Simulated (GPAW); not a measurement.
ZnCdSe2:

```xyz
4
Lattice="4.1505 0.0000 0.0000 0.0000 4.1505 0.0000 0.0000 0.0000 5.9620" Properties=species:S:1:pos:R:3 pbc="T T T"
Cd    0.0000    0.0000    0.0000
Se    2.0752    0.0000    1.6331
Se    0.0000    2.0752    4.3289
Zn    2.0752    2.0752    2.9810
```

The cell comes from a database or a generator and needn't be the stable form of this composition.

Base run:

| Item | Value |
| --- | --- |
| Program | GPAW 26.7.0 |
| Functional | revPBE |
| Potentials or basis | the program's PAW data sets (release 1.2.1) made for this functional |
| Cutoff | 600 eV |
| Basis | pw |
| k mesh | 5 × 5 × 4 |
| Occupations | fermi-dirac, width 0.05 eV |
| Spin | no spin polarisation |

Its results: band gap on the k mesh 0.91 eV, direct; pressure 3.1 GPa; largest force 0.064 eV/Å.

Q: The run is repeated on the same cell with these changes: functional from revPBE to RPBE. What comes out?

A: Band gap on the k mesh 0.95 eV, direct; pressure 3.7 GPa; largest force 0.068 eV/Å.

Wall times with 4 atoms in the input: revPBE band structure, 3.8 min; RPBE band structure, 3.9 min. They ran on one thread of Arm Neoverse V1. This isn't a like-for-like benchmark. The hosts were shared, so the times are rough.
